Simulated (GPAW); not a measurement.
## TiPd3 in GPAW: the effect of strain biaxial xy

TiPd3:

```
Pd Ti
1.0
     3.66720    0.00000    0.00000
     0.00000    3.66720    0.00000
     0.00000    0.00000    3.82000
Pd Ti
3 1
Cartesian
  1.8336 1.8336 0.0000
  1.8336 0.0000 1.9100
  0.0000 1.8336 1.9100
  0.0000 0.0000 0.0000
```

Alike in all runs:

```yaml
Program: GPAW 26.7.0
Task: single point
Functional: PBEsol
Potentials_or_basis: PAW data sets generated in the run's folder for this functional
Cutoff: 600 eV
Basis: pw
k_mesh: 7 × 7 × 7
Occupations: fermi-dirac, width 0.05 eV
Spin: no spin polarisation
Maxiter: 150
```

Problem. One run gave: pressure 14.2 GPa. Which strain biaxial xy did it use?
A. 0.02
B. -0.02
C. 0.01
D. -0.01
E. 0.04

Solution. D.

| strain biaxial xy | pressure (GPa) |
| --- | --- |
| -0.04 | 34.1 |
| -0.02 | 20.1 |
| -0.01 | 14.2 |
| 0 | 8.8 |
| 0.01 | 4.1 |
| 0.02 | -0.2 |
| 0.04 | -7.4 |

Caveats: the density grid can change from cell to cell, which puts small steps into energies and stress.

Timing: 7 timed runs behind this (PBEsol single point; inputs of 4 atoms) took 68 s to 2.3 min of wall time each (median 2.1 min), on one thread of Arm Neoverse V1. The hosts were shared with other jobs.
